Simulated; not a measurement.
## How many states can DFT+U reach in CoO (Fm-3m)?

All numbers are calculated (r²SCAN+U, U_eff = 4.0 eV (Dudarev form) on Co d, fully localised double counting, scalar-relativistic datasets, 500 eV, PAW set soft_2 (made for PBE), 8×8×8 mesh, Gaussian smearing of 0.05 eV) with a plane-wave PAW code.

```
Co O
1.0
     0.00000    2.13150    2.13150
     2.13150    0.00000    2.13150
     2.13150    2.13150    0.00000
Co O
1 1
Cartesian
  0.0000 0.0000 0.0000
  2.1315 2.1315 2.1315
```

The structure is that of a cell as deposited in COD, unrelaxed.

Cell and atoms stay fixed, and the cell was started in 11 ways, without spin–orbit coupling. The starts were built for 7 d electrons on Co, a formal count that the converged states needn't keep. Starting moments of the plain starts: Co1 3.00 μB (atoms counted from 1).

Energies count from the lowest free state found; constrained states (a lock kept on the moments, or spin off) can lie above or below free ones. A natural orbital (eigenvector of a shell's occupation matrix) is counted as filled above 0.75 (0.9 in a metal) and as partly filled from 0.35 up to that; ↑ and ↓ are the spin channels.

| state | reached from | ΔE (meV/atom) | gap (eV) | P (GPa) | cell spin moment (μB) | site spin moments (μB) | shell filling | Hubbard energy (eV/cell) | flags |
| --- | --- | --- | --- | --- | --- | --- | --- | --- | --- |
| 1 | from atoms, default search; random orbitals: random mixtures, high spin (draw 2); random orbitals: random mixtures, high spin (draw 5) | 0.0 | 2.07 | 3.9 | 3.00 | Co 2.67; O 0.18 | Co 5↑ 2↓, 7.22 e | 0.48 | – |
| 2 | random orbitals: random mixtures, one electron more (draw 7); random orbitals: pairs of harmonics, high spin (draw 8) | 11.0 | 2.06 | 4.2 | 3.00 | Co 2.67; O 0.18 | Co 5↑ 2↓, 7.22 e | 0.48 | a lower state was seen and not reached |
| 3 | random orbitals: single harmonics, high spin (draw 1); natural orbitals of the symmetric run, filled by rank | 90.7 | 1.12 | 3.5 | 3.00 | Co 2.65; O 0.19 | Co 5↑ 2↓, 7.23 e | 0.48 | – |
| 4 | random orbitals: single harmonics, lower spin (4+3 electrons) (draw 4); random orbitals: single harmonics, high spin (draw 6); random orbitals: pairs of harmonics, high spin (draw 3) | 439.1 | 0.21 | 19.4 | 3.00 | Co 2.67; O 0.13 | Co 5↑ 2↓, 7.16 e | 0.37 | – |
| 5 | from atoms, symmetry kept, no search | 698.8 | metal | -3.7 | 3.00 | Co 2.64; O 0.26 | Co 5↑ 0↓(+3 partly), 7.30 e | 1.63 | – |

The lowest free state (state 1) has 7 d electrons in filled orbitals, 3 of them unpaired, the high-spin filling, a gap of 2.07 eV and a whole-number cell moment of 3 μB, as a collinear insulator must have. Its natural occupations are Co1 spin up: 1.00 1.00 1.00 1.00 1.00; Co1 spin down: 0.04 0.10 0.10 0.99 0.99. Since all bands are wholly filled or empty, the fractional occupations (0.10) come from mixing of the shell with the neighbours' orbitals (covalency), not from partly filled bands. The Hubbard potential on a natural orbital is U(½ − λ), so on Co1 an orbital at λ = 0.99 is pushed 3.6 eV below one at λ = 0.10 of the same spin (U × 0.89). The gap is 2.07 eV; it is smaller, since bands have width and a band edge can belong to other orbitals than these. The crystal field splits d orbitals too, which this count leaves out.

State 2 lies 11.0 meV/atom higher, or 0.022 eV per cell. It has 7 d electrons in filled orbitals, 3 of them unpaired, the high-spin filling, a gap of 2.06 eV and a whole-number cell moment of 3 μB, as a collinear insulator must have; natural occupations Co1 spin up: 1.00 1.00 1.00 1.00 1.00; Co1 spin down: 0.04 0.10 0.10 0.99 1.00. Both fill the same number of orbitals in each spin, so they differ in which orbitals are filled. With J = 0 the Hubbard energy is (U/2) Σ λ(1 − λ), a penalty on fractional natural occupations. The sums Σ λ(1 − λ) over the cell's shells are 0.24 for state 1 and 0.24 for state 2, which at U/2 = 2.00 eV give 0.48 and 0.48 eV per cell. The two differ by 0.00 eV, within U times the program's tolerance on the occupations (0.02), so the energy difference isn't parted into terms.

State 5 lies 698.8 meV/atom higher, or 1.40 eV per cell. It has no gap on the mesh (a metal), yet a whole-number cell moment of 3 μB, as a half-metal would have; natural occupations Co1 spin up: 1.00 1.00 1.00 1.00 1.00; Co1 spin down: 0.10 0.10 0.70 0.70 0.70. State 5 spreads its shell electrons over partly filled bands where state 1 fills whole orbitals. Its Hubbard energy is 1.63 eV per cell, against 0.48 eV in state 1. Of the difference of 1.40 eV per cell, the Hubbard term gives 1.15 eV and all other terms 0.25 eV, so most of it is the Hubbard term.

The run from atoms that was held to its symmetry (48 operations, no search for lower states) ended 698.8 meV/atom above the lowest state, which was reached only by runs with 12 or fewer. The lowest state breaks the full symmetry: on Co1, 3 orbitals that the symmetry makes equivalent hold 0.70 electrons each in one spin of the symmetric run, while the lowest state puts 0.95, 0.95, 0.04 there.

With one Co ion in the cell, Co moments can't oppose each other.

In the lowest free state the fixed cell carries a pressure of 3.9 GPa (the cell is smaller than this level of theory would relax to); relaxing would change energies and could change the order of close states.

Other starts might reach a lower state still. For metallic states the mesh is coarse, so energy differences carry some meV/atom. U wasn't fitted or computed for this material, so the results show what this U gives and needn't match the real solid. Gaps are Kohn–Sham gaps over the k-mesh alone and may be smaller between its points.

Time and hardware: 11 timed runs behind this (inputs of 2 atoms) took 2.9 to 69 s of wall time each (median 13 s), on 2 threads of Intel Xeon 6975P-C (Granite Rapids). Launch command: `dft run input.yaml --threads 2 --pin off --max-ram 3072MiB --backend cpu --events-out ev --progress --plain --runs-dir out`. The hosts were shared with other jobs. The program was a development build.
